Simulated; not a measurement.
The system is CsFeF3.

```
Cs Fe F
1.0
     4.31177    0.00000    0.00000
     0.00000    4.31177    0.00000
     0.00000    0.00000    4.31177
Cs Fe F
1 1 3
Direct
  0.00000 0.00000 0.00000
  0.50000 0.50000 0.50000
  0.50000 0.00000 0.50000
  0.50000 0.50000 0.00000
  0.00000 0.50000 0.50000
```

The cell comes from a database or a generator and needn't be the stable form of this composition.

Base run:

- Program: an electronic-structure code
- Functional: PBE
- Potentials or basis: built-in PAW
- Cutoff: 420 eV (not typed: the program's choice for these potentials)
- k mesh: 5 × 5 × 5
- Occupations: fermi-dirac, width 0.05 eV
- Spin: collinear spin, ferromagnetic start
- Starting moments: [0.0, 3.8, 0.0, 0.0, 0.0] μB
- Fixed moment: 3.8 μB

Its results: pressure -0.5 GPa; site moments Cs -0.00; Fe +3.32; F +0.07 μB.

**Question.** The run is repeated on the same cell with these changes: fixed moment from 3.8 μB to 1.5 μB; moments at the start from [0.0, 3.8, 0.0, 0.0, 0.0] to [0.0, 1.5, 0.0, 0.0, 0.0]. What comes out?

**Answer.** Pressure -4.5 GPa; site moments Cs -0.00; Fe +1.39; F -0.00 μB.

Caveats: the total moment is fixed, so each spin has its own Fermi level; a cell with one magnetic atom can't hold antiferromagnetic order, which such compounds often take; the thresholds are loose for stress.

Time and hardware: of two timed runs behind this (PBE single point; inputs of 5 atoms), the shorter took 2.5 s of wall time and the longer 2.7 s, on 2 threads of Arm Neoverse V1. Launch command: `dft run input.yaml --threads 2 --pin off --max-ram 5632MiB --backend cpu --events-out ev --progress --plain --runs-dir out`. The hosts were shared, and the program was a development build.
